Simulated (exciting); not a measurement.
# NbRu (Pm-3m) in exciting: reference runs

Aim: a first look at NbRu with PBEsol, on the cell as given and on a disturbed one.

Everything below comes from runs of exciting sodium. Logs are shortened: lines on timing, memory, paths and dates and some standing lists are left out, and cuts for length are marked.

**1. Starting point**

The structure is cubic, space group Pm-3m (No. 221). The conventional cell has a = 3.184 Å, b = 3.184 Å, c = 3.184 Å, α = 90.00°, β = 90.00°, γ = 90.00°. Ru (site symmetry m-3m) has 8 Nb at 2.76 Å as nearest neighbours. Around Nb (site symmetry m-3m) lie 8 Ru at 2.76 Å.

**2. Single point, PBEsol**

File input.xml:

```xml
<input>
  <title>NbRu</title>
  <structure speciespath="./" tshift="false">
    <crystal scale="1">
      <basevect>6.016887980808 0.000000000000 0.000000000000</basevect>
      <basevect>0.000000000000 6.016887980808 0.000000000000</basevect>
      <basevect>0.000000000000 0.000000000000 6.016887980808</basevect>
    </crystal>
    <species speciesfile="Ru.xml" rmt="2.3">
      <atom coord="0.500000000000 0.500000000000 0.500000000000"/>
    </species>
    <species speciesfile="Nb.xml" rmt="2.3">
      <atom coord="0.000000000000 0.000000000000 0.000000000000"/>
    </species>
  </structure>
  <groundstate do="fromscratch" ngridk="8 8 8" rgkmax="9" gmaxvr="14" lmaxapw="10" lmaxmat="10" lmaxvr="8" xctype="GGA_PBE_SOL" stype="Fermi Dirac" swidth="0.00183747" nempty="18" ValenceRelativity="iora*" epsengy="1e-05" epspot="1e-05" maxscl="60" tforce="true" outputlevel="normal"/>
  <properties>
    <chargedensityplot>
      <plot3d>
        <box grid="16 16 16">
          <origin coord="0 0 0"/>
          <point coord="1 0 0"/>
          <point coord="0 1 0"/>
          <point coord="0 0 1"/>
        </box>
      </plot3d>
    </chargedensityplot>
    <elfplot>
      <plot3d>
        <box grid="16 16 16">
          <origin coord="0 0 0"/>
          <point coord="1 0 0"/>
          <point coord="0 1 0"/>
          <point coord="0 0 1"/>
        </box>
      </plot3d>
    </elfplot>
    <exccplot>
      <plot3d>
        <box grid="16 16 16">
          <origin coord="0 0 0"/>
          <point coord="1 0 0"/>
          <point coord="0 1 0"/>
          <point coord="0 0 1"/>
        </box>
      </plot3d>
    </exccplot>
  </properties>
</input>
```

Potentials or basis: all-electron LAPW+lo, shipped species files, valence relativity iora*.

Run with:

```
OMP_NUM_THREADS=1 exciting_smp
```

INFO.OUT:

```text
================================================================================
EXCITING SODIUM started
[... 10 lines left out ...]

 Lattice vectors (cartesian) :
      6.0168879808      0.0000000000      0.0000000000
      0.0000000000      6.0168879808      0.0000000000
      0.0000000000      0.0000000000      6.0168879808

 Reciprocal lattice vectors (cartesian) :
      1.0442583155      0.0000000000      0.0000000000
      0.0000000000      1.0442583155      0.0000000000
      0.0000000000      0.0000000000      1.0442583155

 Unit cell volume                           :     217.8290404139
 Brillouin zone volume                      :       1.1387380350

 Species :    1 (Ru)
     parameters loaded from                 :    Ru.xml
     name                                   :    ruthenium
     nuclear charge                         :     -44.00000000
     electronic charge                      :      44.00000000
     atomic mass                            :  184239.33920000
     muffin-tin radius                      :       2.30000000
     # of radial points in muffin-tin       :     400

     atomic positions (lattice) :
       1 :   0.50000000  0.50000000  0.50000000

 Species :    2 (Nb)
     parameters loaded from                 :    Nb.xml
     name                                   :    niobium
     nuclear charge                         :     -41.00000000
     electronic charge                      :      41.00000000
     atomic mass                            :  169357.97030000
     muffin-tin radius                      :       2.30000000
     # of radial points in muffin-tin       :     400

     atomic positions (lattice) :
       1 :   0.00000000  0.00000000  0.00000000

 Total number of atoms per unit cell        :       2

 Spin treatment                             :    spin-unpolarised

 Number of Bravais lattice symmetries       :      48
 Number of crystal symmetries               :      48

 k-point grid                               :       8    8    8
[... 34 lines left out ...]
 Smearing width                             :       0.00183747

 Using multisecant Broyden potential mixing
[... 6 lines left out ...]
* Groundstate module started                                                   *
********************************************************************************
 Output level for this task is set to normal

++++++++++++++++++++++++++++++++++++++++++++++++++++++++++++++++++++++++++++++++
[... 5 lines left out ...]
+ SCF iteration number :    1                                                  +
++++++++++++++++++++++++++++++++++++++++++++++++++++++++++++++++++++++++++++++++
 Total energy                               :     -8331.57570524
 _______________________________________________________________
 Fermi energy                               :         0.51399886
 Kinetic energy                             :      8673.58287287
 Coulomb energy                             :    -16757.10651109
 Exchange energy                            :      -243.00121788
 Correlation energy                         :        -5.05084914
[... 415 lines left out ...]
 RMS change in effective potential (target) :  0.260500E-08  ( 0.100000E-04)
 Absolute change in total energy   (target) :  0.120857E-05  ( 0.100000E-04)
 Charge distance                   (target) :  0.319937E-08  ( 0.100000E-04)
 Abs. change in max-nonIBS-force   (target) :   0.00000      ( 0.500000E-04)

++++++++++++++++++++++++++++++++++++++++++++++++++++++++++++++++++++++++++++++++
| Convergency criteria checked for the last 2 iterations                       +
| Convergence targets achieved. Performing final SCF iteration                 +
++++++++++++++++++++++++++++++++++++++++++++++++++++++++++++++++++++++++++++++++
 Total energy                               :     -8347.96755100
 _______________________________________________________________
 Fermi energy                               :         0.48543789
 Kinetic energy                             :      8663.58131067
 Coulomb energy                             :    -16763.08619405
 Exchange energy                            :      -243.41109740
 Correlation energy                         :        -5.05157022

 DOS at Fermi energy (states/Ha/cell)       :       109.13360593

 Electron charges :
     core                                   :        56.00000000
     core leakage                           :         0.00000950
     valence                                :        29.00000000
     interstitial                           :         4.63885698
     charge in muffin-tin spheres :
                  atom     1    Ru          :        42.03897106
                  atom     2    Nb          :        38.32217197
     total charge in muffin-tins            :        80.36114302
     total charge                           :        85.00000000

++++++++++++++++++++++++++++++++++++++++++++++++++++++++++++++++++++++++++++++++
+ Self-consistent loop stopped                                                 +
++++++++++++++++++++++++++++++++++++++++++++++++++++++++++++++++++++++++++++++++
 STATE.OUT is written

--------------------------------------------------------------------------------
- Writing atomic positions and forces                                          -
--------------------------------------------------------------------------------

 Atomic positions (lattice) :
 atom     1  Ru  :     0.50000000    0.50000000    0.50000000
 atom     2  Nb  :     0.00000000    0.00000000    0.00000000

 Total atomic forces including IBS (cartesian) :
 atom     1  Ru  :     0.00000000    0.00000000   -0.00000000
 atom     2  Nb  :     0.00000000   -0.00000000    0.00000000

 Atomic force components including IBS (cartesian) :
 atom     1  Ru  :    -0.00000000    0.00000000    0.00000000   HF force
                 :    -0.00000000    0.00000000   -0.00000000   core correction
                 :    -0.00000000    0.00000000   -0.00000000   IBS correction
 atom     2  Nb  :     0.00000000   -0.00000000   -0.00000000   HF force
                 :     0.00000000   -0.00000000    0.00000000   core correction
                 :     0.00000000   -0.00000000    0.00000000   IBS correction

********************************************************************************
* Groundstate module stopped                                                   *
********************************************************************************

--------------------------------------------------------------------------------
- CAUTION! Warnings have been written in file WARNING.OUT !                    -
--------------------------------------------------------------------------------
================================================================================
| EXCITING SODIUM stopped                                                      =
================================================================================
```

Wall time 94 s (1 thread of Arm Neoverse V1, shared host); peak memory 0.12 GiB.

What came out:

| Property | Result |
| --- | --- |
| Free energy | -227159.8011 eV |
| Band gap on the k mesh | none (metal or under the smearing width) |
| All electrons inside the program's atomic spheres | Ru 42.04; Nb 38.32 (radii Ru 2.3, Nb 2.3 bohr) |

Caveat: the log's total energy holds no entropy term; the free energy is that total less TS from the occupations.

**3. Single point, PBEsol (atoms moved at random, drawn with an rms of 0.05 Å)**

File input.xml:

```xml
<input>
  <title>NbRu</title>
  <structure speciespath="./" tshift="false">
    <crystal scale="1">
      <basevect>6.016887980808 0.000000000000 0.000000000000</basevect>
      <basevect>0.000000000000 6.016887980808 0.000000000000</basevect>
      <basevect>0.000000000000 0.000000000000 6.016887980808</basevect>
    </crystal>
    <species speciesfile="Ru.xml" rmt="2.3">
      <atom coord="0.503588000000 0.508240000000 0.509445000000"/>
    </species>
    <species speciesfile="Nb.xml" rmt="2.3">
      <atom coord="0.008490000000 -0.000096000000 0.000951000000"/>
    </species>
  </structure>
  <groundstate do="fromscratch" ngridk="8 8 8" rgkmax="9" gmaxvr="14" lmaxapw="10" lmaxmat="10" lmaxvr="8" xctype="GGA_PBE_SOL" stype="Fermi Dirac" swidth="0.00183747" nempty="18" ValenceRelativity="iora*" epsengy="1e-05" epspot="1e-05" maxscl="60" tforce="true" outputlevel="normal"/>
</input>
```

Potentials or basis: all-electron LAPW+lo, shipped species files, valence relativity iora*.

Run with:

```
OMP_NUM_THREADS=1 exciting_smp
```

It took 11 min on 1 thread of Arm Neoverse V1, shared host; peak memory 0.14 GiB.

The run converged. Its results:

* Free energy: -227159.7996 eV
* Largest force: 0.074 eV/Å
* Band gap on the k mesh: none (metal or under the smearing width)
* All electrons inside the program's atomic spheres: Ru 42.04; Nb 38.32 (radii Ru 2.3, Nb 2.3 bohr)

Forces on the atoms (eV/Å):
```
Ru   0.029 -0.048 -0.049
Nb  -0.029  0.048  0.049
```

Levels at points of the mesh, in eV from the Fermi level:
| k point | band 12 | band 13 | band 14 | band 15 | band 16 | band 17 |
| --- | --- | --- | --- | --- | --- | --- |
| (0.00, 0.00, 0.00) | -2.26 | -2.26 | -2.26 | 0.82 | 0.82 | 3.38 |
| (0.50, 0.00, 0.00) | -2.43 | -2.18 | -2.04 | -1.29 | -0.24 | -0.22 |
| (0.00, 0.50, 0.00) | -2.40 | -2.18 | -2.07 | -1.29 | -0.24 | -0.23 |
| (0.50, 0.50, 0.00) | -3.89 | -0.25 | 0.08 | 1.01 | 1.03 | 1.36 |
| (0.00, 0.00, 0.50) | -2.40 | -2.18 | -2.07 | -1.29 | -0.24 | -0.23 |
| (0.50, 0.00, 0.50) | -3.89 | -0.25 | 0.08 | 1.01 | 1.03 | 1.36 |
| (0.00, 0.50, 0.50) | -3.89 | -0.25 | 0.08 | 1.00 | 1.03 | 1.37 |
| (0.50, 0.50, 0.50) | -2.86 | -2.86 | -2.85 | -0.18 | -0.18 | 3.34 |

Caveat: the log's total energy holds no entropy term; the free energy is that total less TS from the occupations.
